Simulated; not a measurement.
**MnO: the effect of functional**

The system is MnO.

```xyz
2
Lattice="2.9106 -1.6819 0.0000 2.9106 1.6819 0.0000 -1.9441 0.0000 2.7529" Properties=species:S:1:pos:R:3 pbc="T T T"
Mn    1.9384    0.0000    1.3783
O     3.8801    0.0000    0.6864
```

The cell comes from a database or a generator and needn't be the stable form of this composition.

The cell isn't the ideal one: volume scaled by 0.94.

Alike in all runs:

* Program: an electronic-structure code
* Task: single point
* Potentials or basis: all-electron LAPW, scalar-relativistic
* Basis error allowed: 0.001 eV/atom
* k mesh: 9 × 9 × 9
* Occupations: fermi-dirac, width 0.05 eV
* Spin: collinear spin, ferromagnetic start
* Starting moments: [4.0, 0.0] μB

Question: One run gave: pressure -9.5 GPa; moment 4.80 μB. Which functional did it use?
A. r2SCAN
B. PBEsol
C. LDA

Answer: C.

```csv
functional,cutoff,pressure (GPa),moment (μB)
LDA,381 eV (chosen from the basis error),-9.5,4.80
PBEsol,382 eV (chosen from the basis error),-2.4,4.96
r2SCAN,382 eV (chosen from the basis error),0.6,5.00
```

Caveats: a cell with one magnetic atom can't hold antiferromagnetic order, which such compounds often take.

Wall time of the runs with 2 atoms in the input: LDA single point, 2.3 min; PBEsol single point, 2.4 min; r2SCAN single point, 2.8 min. They ran on 2 threads of Arm Neoverse N1. The times give a sense of scale, and aren't a controlled comparison. The hosts were shared with other jobs. The program was a development build.
